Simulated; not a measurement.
# Two inputs for K3AlH6

Cell: a computed structure from the Materials Project (it need not be an observed phase), taken as it stands.

```
K Al H
1.0
     5.97514    0.00000    0.00000
     0.00000    6.01243    0.00000
    -5.89168    0.00000    8.48094
K Al H
6 2 12
Direct
  0.50000 0.50000 0.00000
  0.50000 0.00000 0.50000
  0.24293 0.02831 0.74906
  0.75707 0.52831 0.75094
  0.75707 0.97169 0.25094
  0.24293 0.47169 0.24906
  0.00000 0.50000 0.50000
  0.00000 0.00000 0.00000
  0.13118 0.26177 0.46423
  0.86882 0.76177 0.03577
  0.86882 0.73823 0.53577
  0.13118 0.23823 0.96423
  0.79261 0.17113 0.02908
  0.20739 0.67113 0.47092
  0.20739 0.82887 0.97092
  0.79261 0.32887 0.52908
  0.26198 0.01946 0.20298
  0.73802 0.51946 0.29702
  0.73802 0.98054 0.79702
  0.26198 0.48054 0.70298
```

Atom numbers follow the list; atoms alike are taken as one site, whose name carries the number of the first.

Reference run. Level of theory: DFT, PBE, plane waves and PAW, scalar-relativistic, 420 eV cutoff, Γ-centred 6×5×4 k-points, Fermi–Dirac smearing 0.02 eV.

**Question.** The input is changed as follows: `scf.initial_density.chi_scale`: not typed → 0.1; `total_charge`: not typed → 1. What happens to V_zz (10²¹ V/m²) and η?

**Answer.** 

```json
{"site": "K1", "atom": "1", "V_zz reference": "0.19", "η reference": "0.99", "V_zz changed": "-0.26", "η changed": "0.56"}
{"site": "K3", "atom": "3", "V_zz reference": "-0.65", "η reference": "0.84", "V_zz changed": "-0.64", "η changed": "0.73"}
{"site": "Al", "atom": "7", "V_zz reference": "-0.13", "η reference": "0.96", "V_zz changed": "0.14", "η changed": "0.93"}
{"site": "H9", "atom": "9", "V_zz reference": "0.62", "η reference": "0.03", "V_zz changed": "0.62", "η changed": "0.03"}
{"site": "H13", "atom": "13", "V_zz reference": "0.63", "η reference": "0.04", "V_zz changed": "0.64", "η changed": "0.04"}
{"site": "H17", "atom": "17", "V_zz reference": "0.63", "η reference": "0.05", "V_zz changed": "0.64", "η changed": "0.05"}
```

The largest change of V_zz along a kept axis is on K3, from -0.65 to -0.64. The whole tensor moves most on K1, by 0.16 along its most changed direction. On K1, Al the largest principal value lies along another axis in the second run, so the two V_zz can't be compared directly. The changed cell holds a charge of +1 on a uniform background, so it isn't the neutral crystal. It has an odd number of electrons and no spin polarisation, so the extra carrier is shared by both spins and spread out, where a real one carries spin and can localise. The gap no longer holds the Fermi energy in the changed run, so its gradients also hang on the k-mesh and the smearing. SCF iterations: 6 and 9.

Cost: of two timed runs behind this (inputs of 20 atoms), the shorter took 25 s of wall time and the longer 29 s, on one thread of Intel Xeon 6975P-C (Granite Rapids). Launch command: `dft run input.yaml --threads 1 --pin off --max-ram 2560MiB --backend cpu --events-out ev --progress --plain --runs-dir out`. The hosts were shared with other jobs. The program was a development build.
